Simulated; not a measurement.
# Electric field gradients in CsTiAlO4

The cell is a Materials Project structure (computed, not necessarily an observed phase), atoms as given.

```cif
data_CsTiAlO4
_symmetry_space_group_name_H-M 'Imm2'
_symmetry_Int_Tables_number 44
_cell_length_a 5.8216
_cell_length_b 9.1620
_cell_length_c 10.1445
_cell_angle_alpha 90.000
_cell_angle_beta 90.000
_cell_angle_gamma 90.000
loop_
_atom_site_label
_atom_site_type_symbol
_atom_site_symmetry_multiplicity
_atom_site_Wyckoff_symbol
_atom_site_fract_x
_atom_site_fract_y
_atom_site_fract_z
Cs1 Cs 2 b 0.5000 0.0000 0.4515
Cs2 Cs 2 a 0.0000 0.0000 0.0483
Ti Ti 4 d 0.5000 0.3008 0.1685
Al Al 4 d 0.0000 0.3119 0.3308
O7 O 8 e 0.2447 0.7674 0.2519
O11 O 4 d 0.0000 0.2509 0.4968
O13 O 2 b 0.0000 0.5000 0.3249
O14 O 2 a 0.0000 0.0000 0.6754
```

One atom of each set is listed; the run and its k-mesh use a cell of 14 atoms with edges of 7.43, 7.43, 7.43 Å.

Computed with an electronic-structure code: DFT, r2SCAN, plane waves and PAW, scalar-relativistic, 500 eV cutoff, Γ-centred 5×5×5 k-points, Fermi–Dirac smearing 0.02 eV.

V_zz is the principal component of the electric field gradient with the largest magnitude, η = (V_xx − V_yy)/V_zz and C_Q = eQV_zz/h.

¹³³Cs: I = 7/2, Q = -3.430 mb; ⁴⁹Ti: I = 7/2, Q = 247.0 mb; 27Al: I = 5/2, Q = 146.6 mb; 17O: I = 5/2, Q = -25.58 mb. Nuclear quadrupole moments: year-2017 set (Pyykkö).

```tsv
site	atoms	first shell	V_xx, V_yy, V_zz (10²¹ V/m²)	η	C_Q (MHz)
Cs1	1	15 O at 3.29–4.16 Å; also 6 Ti at 3.98–4.08 Å	-0.56, -1.33, 1.90	0.41	-0.157
Cs2	1	15 O at 3.29–4.15 Å; also 6 Al at 4.04–4.05 Å	-0.88, -1.63, 2.51	0.30	-0.208
Ti	2	4 O at 1.81–1.83 Å	-0.59, -1.57, 2.16	0.45	12.9
Al	2	4 O at 1.72–1.79 Å	0.64, 0.90, -1.54	0.17	-5.44
O7	4	1 Al at 1.79 Å, 1 Ti at 1.82 Å, angle 136°; also 2 Cs at 3.29 Å	-0.95, -1.23, 2.19	0.13	-1.35
O11	2	1 Al at 1.77 Å, 1 Ti at 1.81 Å, angle 177°	-1.06, -1.24, 2.30	0.08	-1.42
O13	1	2 Al at 1.72 Å, angle 176°	-2.06, -2.23, 4.30	0.04	-2.66
O14	1	2 Ti at 1.83 Å, angle 176°	-0.78, -1.03, 1.80	0.14	-1.11
```

At O11, O13 and O14 V_zz points along the line of its two bonds (within 4°) in each case.

Without spin–orbit coupling (the program notes it for Cs) the gradients can shift by some per cent, and by up to a factor of two, as the program warns. With these PAW files V_zz is typically within 2 to 3 % of all-electron values, but misses above 10 % occur on Al.

Timing: the run behind this (14 atoms in its input) took 2.7 min of wall time on one thread of Arm Neoverse V1. Command: `dft run input.yaml --threads 1 --pin off --max-ram 2560MiB --backend cpu --events-out ev --progress --plain --runs-dir out`. The host was shared, and the program was a development build.
